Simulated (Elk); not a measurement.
Na2S:

```xyz
3
Lattice="0.0000 3.2735 3.2735 3.2735 0.0000 3.2735 3.2735 3.2735 0.0000" Properties=species:S:1:pos:R:3 pbc="T T T"
S     0.0000    0.0000    0.0000
Na    4.9102    4.9102    4.9102
Na    1.6367    1.6367    1.6367
```

Base run:

```yaml
Program: Elk 11.2.3 (patched build)
Functional: TB-mBJ
Potentials_or_basis: APW+lo
rgkmax: 8
k_mesh: 7 × 7 × 7
Occupations: fermi-dirac, width 0.05 eV
Spin: no spin polarisation
```

Its results: band gap on the k mesh 4.77 eV, direct.

**Question.** The run is repeated on the same cell with these changes: functional from TB-mBJ to PBEsol. What comes out?

**Answer.** Band gap on the k mesh 2.36 eV, direct.

Caveats: this is a model potential without an energy functional, so only levels have meaning (some runs).

Time and hardware: of two timed runs behind this (inputs of 3 atoms), the shorter took 6 s of wall time and the longer 14 s, on 8 threads of AMD EPYC 9R45 (Zen 5). The hosts were shared with other jobs.
